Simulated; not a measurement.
**YGe2Ru2: under pressure**

One table from this session's results is given with a row withheld; the runs are named, their logs left out.

Method: DFT r2SCAN, scalar-relativistic, plane waves, PAW.

## The starting structure

It takes space group I4/mmm (No. 139, tetragonal). Conventional cell: a = 4.225 Å, b = 4.225 Å, c = 9.837 Å, α = 90.00°, β = 90.00°, γ = 90.00°. Around Y (site symmetry 4/mmm) lie 8 Ru at 3.24 Å and 10 Ge at 3.25 to 3.65 Å. Ge (site symmetry 4mm) is surrounded by 4 Ru at 2.42 Å and 1 Ge at 2.54 Å. Ru (site symmetry -4m2) is surrounded by 4 Ge at 2.42 Å.

As a file:

```cif
data_structure
_symmetry_space_group_name_H-M 'P 1'
_symmetry_Int_Tables_number 1
_cell_length_a 5.7547
_cell_length_b 5.7547
_cell_length_c 5.7547
_cell_angle_alpha 136.928
_cell_angle_beta 136.928
_cell_angle_gamma 62.549
_cell_volume 87.80
loop_
_atom_site_label
_atom_site_type_symbol
_atom_site_fract_x
_atom_site_fract_y
_atom_site_fract_z
_atom_site_occupancy
Y1 Y 0.00000 0.00000 0.00000 1
Ge1 Ge 0.37100 0.37100 0.00000 1
Ge2 Ge 0.62900 0.62900 0.00000 1
Ru1 Ru 0.75000 0.25000 0.50000 1
Ru2 Ru 0.25000 0.75000 0.50000 1
```

Source of the structure: the Crystallography Open Database.

Set-up of the first run:

(A quick probe on a coarse mesh, which set the mesh and smearing, is not shown.)

Input file input.yaml:

```yaml
crystal:
  lattice:
    - [-2.1125, 2.1125, 4.9185]
    - [2.1125, -2.1125, 4.9185]
    - [2.1125, 2.1125, -4.9185]
  atoms:
    - { symbol: "Y", position: [0.0, 0.0, 0.0] }
    - { symbol: Ge, position: [0.371, 0.371, 0.0] }
    - { symbol: Ge, position: [0.629, 0.629, 0.0] }
    - { symbol: Ru, position: [0.75, 0.25, 0.5] }
    - { symbol: Ru, position: [0.25, 0.75, 0.5] }
basis:
  ecutwfc: 500
kpoints:
  mp_grid: { grid: [12, 12, 12] }
hamiltonian:
  xc: r2scan
scf:
  occupations: { method: gaussian, width: 0.1 }
output:
  forces: true
  stress: true
  eigenvalues: true
  write_density: true
  write_potential: true
  elf: true
  volumetric_format: npy
relax:
  adjacent_minimum: "off"
  f_tol: 0.005
  max_steps: 80
  cell: { stress_tol: 0.05 }
```

Launch:

```
> dft run input.yaml --threads 1 --pin off --max-ram 2560MiB --backend cpu --events-out ev --progress --plain --runs-dir out
```

Among the steps run: Relaxing cell and atoms; -3 GPa; Relaxing at 3 GPa; Target pressure 8 GPa.

One of the session's tables, all rows but one given; the rest of the session is left out.

It belongs to the step «Volume, cell and gap against pressure». Lengths are those of the vectors of the cell that was run:

| P (GPa) | V (Å³/atom) | a (Å) | b (Å) | c (Å) | ΔH (eV/atom) |
| --- | --- | --- | --- | --- | --- |
| -3 | 18.03 | 5.792 | 5.792 | 5.792 | -0.334 |
| 0 | 17.64 | 5.746 | 5.746 | 5.746 | 0.000 |
| 3 | ? | ? | ? | ? | ? |
| 8 | 16.80 | 5.648 | 5.648 | 5.648 | 0.859 |

Estimate the missing values for P (GPa) = 3.

Worked estimate for «V (Å³/atom)». A straight line through the neighbours (0, 17.64) and (8, 16.80) gives 17.64 + (16.80 − 17.64) × (3 − 0) / (8 − 0) = 17.32; a parabola fitted to 3 rows on both sides gives 17.29.

The run gave: V (Å³/atom): 17.30; a (Å): 5.704; b (Å): 5.704; c (Å): 5.704; ΔH (eV/atom): 0.327. In «V (Å³/atom)» the line misses by +0.02 and the parabola by -0.01.

ΔH is E + PV over the energy at zero pressure; a, b and c are the vectors of the computed cell. 

Timing: 5 timed runs behind this (inputs of 5 atoms) needed 20 s to 7.5 min of wall time each (median 6.2 min), on one thread of Arm Neoverse V1. For example: r2SCAN single point, 20 s; r2SCAN cell relaxation, 7.1 min. The times give a sense of scale, and aren't a controlled comparison. The hosts were shared, so the times are rough. The program was a development build.
